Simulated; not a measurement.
Free-standing sheet of SnS, relaxed with PBE+D3(BJ):

```xyz
4
Lattice="4.0537 0.0000 0.0000 0.0000 4.3815 0.0000 0.0000 0.0000 31.8697" Properties=species:S:1:pos:R:3 pbc="T T F"
Sn    3.0403    2.7051   14.4614
S     1.0134    0.0833   14.8483
S     3.0403    2.2741   17.0215
Sn    1.0134    0.5144   17.4083
```

Computed with an electronic-structure code, DFT PBE+D3(BJ), scalar-relativistic, plane waves, PAW. Cutoff 420 eV; k points 8×6×1 on the computed 4-atom cell (Γ-centred); Gaussian smearing, width 0.02 eV; no spin polarisation. The sheet is isolated along c (Coulomb cut-off).

```json
{"Band gap on the sampled k points": "1.65 eV", "Least direct gap": "1.79 eV", "Ionisation potential from the Kohn-Sham band edge": "4.73 eV", "Electron affinity from the Kohn-Sham band edge": "3.08 eV"}
```

(1) What does PBE+D3(BJ) with spin-orbit coupling give at the same atoms (8×6×1 mesh, 420 eV)?

(2) What does r2SCAN give at the same atoms (8×6×1 mesh, 500 eV)?

(3) What does HSE06+D3(BJ) give at the same atoms (6×4×1 mesh, 420 eV)?

Results:

(1) Band gap on the sampled k points 1.57 eV; least direct gap 1.77 eV; ionisation potential from the Kohn-Sham band edge 4.74 eV; electron affinity from the Kohn-Sham band edge 3.17 eV.

(2) Band gap on the sampled k points 2.01 eV; least direct gap 2.11 eV; ionisation potential from the Kohn-Sham band edge 4.99 eV; electron affinity from the Kohn-Sham band edge 2.98 eV.

(3) Band gap on the sampled k points 2.48 eV; least direct gap 2.48 eV (the gap is direct); ionisation potential from the Kohn-Sham band edge 5.20 eV; electron affinity from the Kohn-Sham band edge 2.72 eV.

Cost: 4 runs of about 38 core-minutes in all, on Arm Neoverse V1, AMD EPYC 7R43 (Zen 3), Arm Neoverse V2 (shared hosts).